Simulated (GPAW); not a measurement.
# TmAu (Pm-3m) in GPAW: convergence with k mesh

Aim: find how far k mesh must go before the results for TmAu settle, at PBE. This setting moves, with any that are tied to it; all else stays.

All numbers are computed with GPAW 26.7.0; they aren't measurements. Logs are shortened: lines on timing, memory, paths and dates and some standing lists are left out, and cuts for length are marked. The log counts tension as positive stress, the text compression.

## 1. The structure

It takes space group Pm-3m (No. 221, cubic). Conventional cell: a = 3.516 Å, b = 3.516 Å, c = 3.516 Å, α = 90.00°, β = 90.00°, γ = 90.00°. Around Au (site symmetry m-3m) lie 8 Tm at 3.04 Å. Tm (site symmetry m-3m) is surrounded by 8 Au at 3.04 Å.

## 2. With k mesh 2 × 2 × 2

run.py reads:

```python
from ase.dft.bandgap import bandgap
from ase.io import read, write
from ase.units import GPa
from gpaw import GPAW, PW, setup_paths

setup_paths.insert(0, '.')

atoms = read('POSCAR')
atoms.set_initial_magnetic_moments([0.0, 2.0])

calc = GPAW(mode=PW(800),
            xc='PBE',
            kpts={'size': (2, 2, 2), 'gamma': True},
            occupations={'name': 'fermi-dirac', 'width': 0.05},
            setups={'Au': 'jth', 'Tm': 'jth'},
            nbands=-16,
            convergence={'density': 1e-05, 'energy': 1e-05},
            maxiter=100,
            txt='gpaw.txt')
atoms.calc = calc
energy = atoms.get_potential_energy()
forces = atoms.get_forces()
stress = atoms.get_stress()
calc.write('gs.gpw')
write('result.traj', atoms)
print(f'Energy: {energy:.6f} eV')
print('Forces (eV/A):')
print(forces.round(4))
print('Stress (GPa):', (stress / GPa).round(3))
print('Moments:', calc.get_magnetic_moments().round(3))
print('Fermi level:', round(calc.get_fermi_level(), 4), 'eV')
print(f'Gap: {bandgap(calc)[0]:.4f} eV, direct: {bandgap(calc, direct=True)[0]:.4f} eV')
```

POSCAR reads:

```
TmAu
1.0
    3.5160000000      0.0000000000      0.0000000000
    0.0000000000      3.5160000000      0.0000000000
    0.0000000000      0.0000000000      3.5160000000
Au Tm
1 1
Direct
    0.0000000000      0.0000000000      0.0000000000
    0.5000000000      0.5000000000      0.5000000000
```

Potentials or basis: JTH PAW 2.0, PBE, pw.

On the command line:

```bash
> OMP_NUM_THREADS=1 python run.py
```

Wall time 38 s (1 thread of Arm Neoverse V1, shared host); peak memory 0.19 GiB.

What came out:

| Item | Value |
| --- | --- |
| Free energy | -11.2648 eV |
| Pressure | 5.7 GPa |
| Band gap on the k mesh | none (metal or under the smearing width) |
| Net moment | 1.25 μB per cell |
| Site moments | Au -0.02; Tm +1.34 μB |

## 3. With k mesh 3 × 3 × 3

run.py: that of step 2 with these lines changed.

```diff
@@ -12,3 +12,3 @@
             xc='PBE',
-            kpts={'size': (2, 2, 2), 'gamma': True},
+            kpts={'size': (3, 3, 3), 'gamma': True},
             occupations={'name': 'fermi-dirac', 'width': 0.05},
```

POSCAR is that of step 2.

Potentials or basis: JTH PAW 2.0, PBE, pw.

On the command line:

```bash
> OMP_NUM_THREADS=1 python run.py
```

It took 35 s on 1 thread of Arm Neoverse V1, shared host; peak memory 0.19 GiB.

What came out:

```
Free energy            : -10.6859 eV
Pressure               : 9.0 GPa
Band gap on the k mesh : none (metal or under the smearing width)
Net moment             : 1.29 μB per cell
Site moments           : Au +0.01; Tm +1.28 μB
```

## 4. With k mesh 4 × 4 × 4

run.py: that of step 3 with these lines changed.

```diff
@@ -12,3 +12,3 @@
             xc='PBE',
-            kpts={'size': (3, 3, 3), 'gamma': True},
+            kpts={'size': (4, 4, 4), 'gamma': True},
             occupations={'name': 'fermi-dirac', 'width': 0.05},
```

POSCAR is that of step 3.

On the command line:

```bash
> OMP_NUM_THREADS=1 python run.py
```

Wall time 54 s (1 thread of Arm Neoverse V1, shared host); peak memory 0.21 GiB.

It converged, with:

| Item | Value |
| --- | --- |
| Free energy | -11.3015 eV |
| Pressure | 6.1 GPa |
| Band gap on the k mesh | none (metal or under the smearing width) |
| Net moment | 1.28 μB per cell |
| Site moments | Au -0.01; Tm +1.31 μB |

## 5. With k mesh 5 × 5 × 5

run.py: that of step 4 with these lines changed.

```diff
@@ -12,3 +12,3 @@
             xc='PBE',
-            kpts={'size': (4, 4, 4), 'gamma': True},
+            kpts={'size': (5, 5, 5), 'gamma': True},
             occupations={'name': 'fermi-dirac', 'width': 0.05},
```

POSCAR is that of step 4.

On the command line:

```bash
> OMP_NUM_THREADS=1 python run.py
```

Wall time 65 s (1 thread of Arm Neoverse V1, shared host); peak memory 0.21 GiB.

Results (log left out):

| Item | Value |
| --- | --- |
| Free energy | -11.1192 eV |
| Pressure | 7.1 GPa |
| Band gap on the k mesh | none (metal or under the smearing width) |
| Net moment | 1.20 μB per cell |
| Site moments | Au -0.02; Tm +1.30 μB |

## 6. With k mesh 6 × 6 × 6

run.py: that of step 5 with these lines changed.

```diff
@@ -12,3 +12,3 @@
             xc='PBE',
-            kpts={'size': (5, 5, 5), 'gamma': True},
+            kpts={'size': (6, 6, 6), 'gamma': True},
             occupations={'name': 'fermi-dirac', 'width': 0.05},
```

POSCAR is that of step 5.

Potentials or basis: JTH PAW 2.0, PBE, pw.

On the command line:

```bash
> OMP_NUM_THREADS=1 python run.py
```

Run time: 2.2 min. Hardware: 1 thread of Arm Neoverse V1, shared host; peak memory 0.24 GiB.

Results (log left out):

```yaml
Free_energy: -11.0974 eV
Pressure: 7.2 GPa
Band_gap_on_the_k_mesh: none (metal or under the smearing width)
Net_moment: 1.28 μB per cell
Site_moments: Au -0.01; Tm +1.31 μB
```

## 7. With k mesh 7 × 7 × 7

run.py: that of step 6 with these lines changed.

```diff
@@ -12,3 +12,3 @@
             xc='PBE',
-            kpts={'size': (6, 6, 6), 'gamma': True},
+            kpts={'size': (7, 7, 7), 'gamma': True},
             occupations={'name': 'fermi-dirac', 'width': 0.05},
```

POSCAR is that of step 6.

On the command line:

```bash
> OMP_NUM_THREADS=1 python run.py
```

Wall time 1.9 min (1 thread of Arm Neoverse V1, shared host); peak memory 0.24 GiB.

Results (log left out):

```yaml
Free_energy: -11.1480 eV
Pressure: 6.5 GPa
Band_gap_on_the_k_mesh: none (metal or under the smearing width)
Net_moment: 1.26 μB per cell
Site_moments: Au -0.02; Tm +1.31 μB
```

## 8. With k mesh 8 × 8 × 8

run.py: that of step 7 with these lines changed.

```diff
@@ -12,3 +12,3 @@
             xc='PBE',
-            kpts={'size': (7, 7, 7), 'gamma': True},
+            kpts={'size': (8, 8, 8), 'gamma': True},
             occupations={'name': 'fermi-dirac', 'width': 0.05},
```

POSCAR is that of step 7.

On the command line:

```bash
> OMP_NUM_THREADS=1 python run.py
```

Run time: 3.3 min. Hardware: 1 thread of Arm Neoverse V1, shared host; peak memory 0.29 GiB.

Results (log left out):

```
Free energy            : -11.1259 eV
Pressure               : 7.0 GPa
Band gap on the k mesh : none (metal or under the smearing width)
Net moment             : 1.31 μB per cell
Site moments           : Au -0.01; Tm +1.33 μB
```

## 9. With k mesh 10 × 10 × 10

run.py: that of step 8 with these lines changed.

```diff
@@ -12,3 +12,3 @@
             xc='PBE',
-            kpts={'size': (8, 8, 8), 'gamma': True},
+            kpts={'size': (10, 10, 10), 'gamma': True},
             occupations={'name': 'fermi-dirac', 'width': 0.05},
```

POSCAR is that of step 8.

Potentials or basis: JTH PAW 2.0, PBE, pw.

On the command line:

```bash
> OMP_NUM_THREADS=1 python run.py
```

gpaw.txt:

```text
__  _  _
 | _ |_)|_||  |
 |__||  | ||/\| - 26.7.0

Input parameters:
  mode=PW(ecut=800.0),
  convergence={'density': 1e-05, 'energy': 1e-05},
  kpts=MonkhorstPack(size=(10, 10, 10), gamma=True),
  maxiter=100,
  nbands=-16,
  occupations=Occupations(name='fermi-dirac', width=0.05),
  setups={'Au': 'jth', 'Tm': 'jth'},
  xc=XC(name='PBE')

Diagonalizing LCAO Hamiltonian
Converting LCAO to pw mode
   .--------.
  /|        |
 * |        |
 | |   Tm   |
 | .--------.
 |/        /
 Au-------*

Atoms  # Å, Bohr magnetons
|   | symbol |        x |        y |        z |    initial magnetic moments |
|---|--------|----------|----------|----------|-----------------------------|
| 0 |     Au | 0.000000 | 0.000000 | 0.000000 | ( 0.0000,  0.0000,  0.0000) |
| 1 |     Tm | 1.758000 | 1.758000 | 1.758000 | ( 0.0000,  0.0000,  2.0000) |

Unit cell  # Å
| periodic |        x |        y |        z |  lengths |    angles |
|----------|----------|----------|----------|----------|-----------|
|      yes | 3.516000 | 0.000000 | 0.000000 | 3.516000 | 90.000000 |
|      yes | 0.000000 | 3.516000 | 0.000000 | 3.516000 | 90.000000 |
|      yes | 0.000000 | 0.000000 | 3.516000 | 3.516000 | 90.000000 |

Number of symmetries: 48
Symmetry operations  # r_c * U_cc + t_c -> r_c
|    | kind |            matrix            |
|----|------|------------------------------|
|  0 |  E   |  1, 0, 0,  0, 1, 0,  0, 0, 1 |
|  1 |  σ   |  1, 0, 0,  0, 1, 0,  0, 0,-1 |
|  2 |  σ   |  1, 0, 0,  0, 0, 1,  0, 1, 0 |
|  3 |  C4  |  1, 0, 0,  0, 0, 1,  0,-1, 0 |
|  4 |  C4  |  1, 0, 0,  0, 0,-1,  0, 1, 0 |
|  5 |  σ   |  1, 0, 0,  0, 0,-1,  0,-1, 0 |
|  6 |  σ   |  1, 0, 0,  0,-1, 0,  0, 0, 1 |
|  7 |  C2  |  1, 0, 0,  0,-1, 0,  0, 0,-1 |
|  8 |  σ   |  0, 1, 0,  1, 0, 0,  0, 0, 1 |
|  9 |  C2  |  0, 1, 0,  1, 0, 0,  0, 0,-1 |
| 10 |  C3  |  0, 1, 0,  0, 0, 1,  1, 0, 0 |
| 11 |  S6  |  0, 1, 0,  0, 0, 1, -1, 0, 0 |
| 12 |  S6  |  0, 1, 0,  0, 0,-1,  1, 0, 0 |
| 13 |  C3  |  0, 1, 0,  0, 0,-1, -1, 0, 0 |
| 14 |  C4  |  0, 1, 0, -1, 0, 0,  0, 0, 1 |
| 15 |  S4  |  0, 1, 0, -1, 0, 0,  0, 0,-1 |
| 16 |  C3  |  0, 0, 1,  1, 0, 0,  0, 1, 0 |
| 17 |  S6  |  0, 0, 1,  1, 0, 0,  0,-1, 0 |
| 18 |  σ   |  0, 0, 1,  0, 1, 0,  1, 0, 0 |
| 19 |  C4  |  0, 0, 1,  0, 1, 0, -1, 0, 0 |
| 20 |  C2  |  0, 0, 1,  0,-1, 0,  1, 0, 0 |
| 21 |  S4  |  0, 0, 1,  0,-1, 0, -1, 0, 0 |
| 22 |  S6  |  0, 0, 1, -1, 0, 0,  0, 1, 0 |
| 23 |  C3  |  0, 0, 1, -1, 0, 0,  0,-1, 0 |
| 24 |  S6  |  0, 0,-1,  1, 0, 0,  0, 1, 0 |
| 25 |  C3  |  0, 0,-1,  1, 0, 0,  0,-1, 0 |
| 26 |  C4  |  0, 0,-1,  0, 1, 0,  1, 0, 0 |
| 27 |  σ   |  0, 0,-1,  0, 1, 0, -1, 0, 0 |
| 28 |  S4  |  0, 0,-1,  0,-1, 0,  1, 0, 0 |
| 29 |  C2  |  0, 0,-1,  0,-1, 0, -1, 0, 0 |
| 30 |  C3  |  0, 0,-1, -1, 0, 0,  0, 1, 0 |
| 31 |  S6  |  0, 0,-1, -1, 0, 0,  0,-1, 0 |
| 32 |  C4  |  0,-1, 0,  1, 0, 0,  0, 0, 1 |
| 33 |  S4  |  0,-1, 0,  1, 0, 0,  0, 0,-1 |
| 34 |  S6  |  0,-1, 0,  0, 0, 1,  1, 0, 0 |
| 35 |  C3  |  0,-1, 0,  0, 0, 1, -1, 0, 0 |
| 36 |  C3  |  0,-1, 0,  0, 0,-1,  1, 0, 0 |
| 37 |  S6  |  0,-1, 0,  0, 0,-1, -1, 0, 0 |
| 38 |  σ   |  0,-1, 0, -1, 0, 0,  0, 0, 1 |
| 39 |  C2  |  0,-1, 0, -1, 0, 0,  0, 0,-1 |
| 40 |  σ   | -1, 0, 0,  0, 1, 0,  0, 0, 1 |
| 41 |  C2  | -1, 0, 0,  0, 1, 0,  0, 0,-1 |
| 42 |  C2  | -1, 0, 0,  0, 0, 1,  0, 1, 0 |
| 43 |  S4  | -1, 0, 0,  0, 0, 1,  0,-1, 0 |
[... 101 lines left out ...]

    Using partial waves for Tm as LCAO basis

Reference energy: -886524.066895  # eV

eigensolver:
  PPCG
  Converge bands: occupied
  niter=2

density mixing:
  MSR1-Mixer
  Pratt-step length: 0.05
  Maximum mixing coefficient: 0.75
  Old densities: 10
  SVD Regularization: 0.005
  Good broyden scale: 1.0
  Trust region scale: 1.0
  Backstep threshold: 4.0
  History deletion threshold: 6.0
  Fourier metric: weight=20.0, sigma=0.015

occupation numbers:
  Fermi-Dirac:
    width: 0.0500  # eV

poisson solver:
  ecut: 6400.0  # eV

xc functional:
  name: PBE with 2 nearest neighbor stencil

convergence criteria:
- Maximum integral of absolute [dens]ity change: 1e-05 electrons / valence electron
- Maximum [total energy] change in last 3 cyles: 1e-05 eV / valence electron
- Maximum integral of absolute [eigenst]ate change: 4e-08 eV^2 / valence electron
maximum number of iterations: 100

SCF iterations
|iter     | |      energy | eigst |  dens |  magmom |
|---------|-|-------------|-------|-------|---------|
|iter:   1| |  -22.068361 | +0.29 |       |  +1.9564|
|iter:   2| |  -12.310888 | -0.87 | -0.45 |  +2.1476|
|iter:   3| |  -11.477615 | -2.17 | -0.92 |  +2.0883|
|iter:   4| |  -11.456389 | -2.06 | -1.18 |  +1.9674|
|iter:   5| |  -11.117268 | -2.00 | -1.28 |  +1.7981|
|iter:   6| |  -11.089891 | -2.75 | -1.54 |  +1.7035|
|iter:   7| |  -11.109358 | -3.60 | -1.41 |  +1.6413|
|iter:   8| |  -11.081589 | -2.04 | -1.41 |  +1.3557|
|iter:   9| |  -11.102775 | -2.52 | -1.67 |  +1.1763|
|iter:  10| |  -11.059957 | -2.78 | -1.55 |  +1.2874|
|iter:  11| |  -11.062134 | -3.34 | -2.12 |  +1.3291|
|iter:  12| |  -11.059774 | -4.60 | -2.23 |  +1.3146|
|iter:  13| |  -11.058638 | -5.48 | -2.53 |  +1.3126|
|iter:  14| |  -11.058647 | -7.02 | -3.13 |  +1.3105|
|iter:  15| |  -11.058430c| -6.37 | -3.17 |  +1.3072|
|iter:  16| |  -11.058484c| -7.44c| -3.75 |  +1.3071|
|iter:  17| |  -11.058465c| -8.07c| -4.01 |  +1.3055|
|iter:  18| |  -11.058474c| -7.97c| -4.30 |  +1.3050|
|iter:  19| |  -11.058479c| -8.07c| -4.75 |  +1.3049|
|iter:  20| |  -11.058478c| -8.61c| -5.16c|  +1.3048|

Converged in 20 steps
Energy contributions relative to reference atoms: (reference = -886524.066895)

Energy contributions:
  Kinetic:          55.178485
  Coulomb:         -50.491348
  Zero:             -0.051953
  External:          0.000000
  Xc:              -15.628374
  Entropy:          -0.130576
  Spinorbit:         0.000000
  ----------------------------
  Free energy:     -11.123765
  Extrapolated:    -11.058478

dipole moment: (-13.775092, -13.775092, -13.775092)  # |e|*Ang

Total magnetic moment: (0.000000, 0.000000, 1.304832)

Local magnetic moments
|        x |        y |         z |
|----------|----------|-----------|
| 0.000000 | 0.000000 | -0.010386 |  # Au   0
| 0.000000 | 0.000000 |  1.328352 |  # Tm   1

Fermi level: 7.467
Eigenvalues  # (at kpt = [0.000, 0.000, 0.000])
| band index |      eig [eV] | occ [0-1] |      eig [eV] | occ [0-1] |
|------------|---------------|-----------|---------------|-----------|
|          0 |       -43.153 |     1.000 |       -42.593 |     1.000 |
|        ... |               |           |               |           |
|          9 |         3.069 |     1.000 |         3.066 |     1.000 |
|         10 |         6.277 |     1.000 |         7.315 |     0.954 |
|         11 |         6.277 |     1.000 |         7.315 |     0.954 |
|         12 |         6.277 |     1.000 |         7.315 |     0.954 |
|         13 |         6.307 |     1.000 |         7.332 |     0.936 |
|         14 |         6.338 |     1.000 |         7.332 |     0.936 |
[... 8 lines left out ...]
|         23 |        14.047 |     0.000 |        14.111 |     0.000 |
|         24 |        14.047 |     0.000 |        14.111 |     0.000 |
|        ... |               |           |               |           |
|         33 |        30.377 |     0.000 |        30.424 |     0.000 |

No gap
No difference between direct/indirect transitions

Forces  # eV/Ang
|        x |        y |        z |
|----------|----------|----------|
|  0.00000 | -0.00000 |  0.00000 |  # Au   0
| -0.00000 | -0.00000 | -0.00000 |  # Tm   1

Stress tensor  # eV/Ang^3
|         x |         y |         z |
|-----------|-----------|-----------|
| -0.041408 |  0.000000 |  0.000000 |
|  0.000000 | -0.041408 |  0.000000 |
|  0.000000 |  0.000000 | -0.041408 |

# Writing to gs.gpw (mode='')
```

stdout:

```text
Energy: -11.058478 eV
Forces (eV/A):
[[ 0. -0.  0.]
 [-0. -0. -0.]]
Stress (GPa): [-6.634 -6.634 -6.634  0.     0.     0.   ]
Moments: [-0.01   1.328]
Fermi level: 7.4667 eV
Gap: 0.0000 eV, direct: 0.0000 eV
```

Run time: 5 min. Hardware: 1 thread of Arm Neoverse V1, shared host; peak memory 0.35 GiB.

Results:

```yaml
Free_energy: -11.1238 eV
Pressure: 6.6 GPa
Band_gap_on_the_k_mesh: none (metal or under the smearing width)
Net_moment: 1.30 μB per cell
Site_moments: Au -0.01; Tm +1.33 μB
```

## 10. The series at a glance

| k mesh | energy less the tightest run, at zero smearing (meV/atom) | pressure (GPa) | largest site moment (μB) | SCF cycles | CPU time (s) | peak memory (GiB) |
| --- | --- | --- | --- | --- | --- | --- |
| 2 × 2 × 2 | -69.78 | 5.68 | 1.34 | 24 | 38 | 0.19 |
| 3 × 3 × 3 | 216.61 | 8.98 | 1.28 | 23 | 35 | 0.19 |
| 4 × 4 × 4 | -88.93 | 6.10 | 1.31 | 17 | 54 | 0.21 |
| 5 × 5 × 5 | 2.73 | 7.06 | 1.30 | 21 | 65 | 0.21 |
| 6 × 6 × 6 | 13.59 | 7.15 | 1.31 | 23 | 130 | 0.24 |
| 7 × 7 × 7 | -12.64 | 6.46 | 1.31 | 20 | 110 | 0.24 |
| 8 × 8 × 8 | -0.93 | 7.04 | 1.33 | 20 | 200 | 0.29 |
| 10 × 10 × 10 | 0.00 | 6.63 | 1.33 | 20 | 300 | 0.35 |

Against the tightest run, the energy stays within 1 meV/atom from 8 × 8 × 8 on; the largest site moment stays within 0.02 μB from 6 × 6 × 6 on. Not settled before the last step: the pressure (to 0.1 GPa). Meshes of other sizes hit other points, so gaps and Fermi surfaces needn't settle smoothly. The tightest run that finished is the yardstick and may itself not be fully converged.

Caveats: one-centre terms of the f shell are cut off; the magnetic or orbital state may not be the lowest; the program truncates these outside data sets; without U or exact exchange the f levels are misplaced, which can close gaps and shift moments and volumes.
